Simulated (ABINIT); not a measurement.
Runs of ABINIT 10.8.3 (patched build) on SiS2. Symmetry: Ibam, No. 72, orthorhombic system. The conventional cell has a = 5.564 Å, b = 9.545 Å, c = 5.552 Å, α = 90.00°, β = 90.00°, γ = 90.00°. S (site symmetry m) is surrounded by 2 Si at 2.13 Å. Si (site symmetry 222) has 4 S at 2.13 Å as nearest neighbours. 

```tsv
task	level	potentials or basis	cell	k mesh	cell freedom (optcell)	cutoff smearing ecutsm (Ha)	optimiser (ionmov)	force stop (Ha/bohr)	gap on the mesh (eV)	pressure (GPa)	largest force (eV/Å)
band structure	LDA	JTH PAW LDA v2.0	as given	7 × 7 × 7	-	-	-	-	2.56	-1.0	0.02
band structure	PBEsol	JTH PAW PBE v2.0	as given	7 × 7 × 7	-	-	-	-	2.68	(b)	(a)
single point	PBE	JTH PAW PBE v2.0	atoms moved at random, drawn with an rms of 0.05 Å	7 × 7 × 7	-	-	-	-	2.73	2.1	1.37
relaxation of cell and atoms	PBEsol	JTH PAW PBE v2.0	relaxed	5 × 5 × 5	2	0.5	22	0.0001	2.79	0.0	-
```

Alike in all rows: no spin polarisation; cutoff (eV) 544; smearing fermi-dirac 0.05 eV.

Problem. Estimate the missing entries.

Solution. (a) 0.14; (b) 0.6.

Caveats: the PAW data sets were made with another functional, which shifts forces and pressure a little (some runs); an odd mesh through Γ misses points on the zone boundary, where band edges often lie (some runs).

Wall times with 6 atoms in the input: PBE single point, 4.5 min on 4 MPI ranks; LDA band structure, 11 min on one thread; PBEsol band structure, 14 min on one thread; PBEsol cell relaxation, 16 min on 4 MPI ranks. They ran on Arm Neoverse V2. The times give a sense of scale, and aren't a controlled comparison. The hosts were shared with other jobs, which can slow a run.
